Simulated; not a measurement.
Equilibrium volume of HfPt by functional

```
Hf Pt
1.0
     3.32978    0.00000    0.00000
     0.00000    3.32978    0.00000
     0.00000    0.00000    3.32978
Hf Pt
1 1
Direct
  0.00000 0.00000 0.00000
  0.50000 0.50000 0.50000
```

Structure from Materials Project entry mp-11455 (possibly hypothetical), not relaxed further.

No spin–orbit coupling, which matters for the heavy atoms here.

All-electron LAPW, scalar-relativistic.

The runs use a Γ-centred 11×11×11 k mesh, Fermi–Dirac smearing of 0.03 eV, basis error target 0.25 meV/atom, no spin polarisation.

With r²SCAN, a Birch–Murnaghan fit over five volumes gives V0 = 18.23 Å³/atom, B0 = 193.9 GPa and B0′ = 4.42. At the listed cell (18.46 Å³/atom) the functionals give these pressures:

```json
{"functional": "r²SCAN", "P (GPa)": "-2.31"}
{"functional": "LDA", "P (GPa)": "-10.16"}
{"functional": "PBEsol", "P (GPa)": "-5.65"}
{"functional": "PBE", "P (GPa)": "1.09"}
```

(1) Taking the stiffness at this cell, B = B0 + B0′P = 183.7 GPa, to hold for all functionals, estimate each one's zero-pressure volume for this shape.

(2) A second LDA run at V/V(cell) = 0.96 gives -2.99 GPa. Use both LDA points to improve its estimate.

(3) A second PBEsol run at V/V(cell) = 0.96 gives 1.96 GPa. Use both PBEsol points to improve its estimate.

Results:

(1) Murnaghan's form from the cell, V0 = V (1 − B0′P/B)^(−1/B0′), gives LDA 17.57, PBEsol 17.94, PBE 18.57 Å³/atom, against 18.23 for r²SCAN; in length, LDA -1.2 %, PBEsol -0.6 %, PBE +0.6 % from r²SCAN. Each functional's own stiffness differs, by 20 to 30 % at times, and the shifts of volume are uncertain by as much.

(2) The mean modulus over that step is −ΔP/Δln V = 176 GPa. A Murnaghan curve with the same B0′ through both points has B0 = 205 GPa and V0 = 17.46 Å³/atom, which replaces the first estimate of 17.57.

(3) The mean modulus over that step is −ΔP/Δln V = 186 GPa. A Murnaghan curve with the same B0′ through both points has B0 = 195 GPa and V0 = 17.90 Å³/atom, which replaces the first estimate of 17.94.

Cost: 10 timed runs behind this (inputs of 2 atoms) took 22 to 36 s of wall time each (median 26 s), on one thread (processor not recorded). Launch command: `dft run input.yaml --threads 1 --pin off --max-ram 2048MiB --backend cpu --events-out ev --progress --plain --runs-dir out`. The program was a development build.
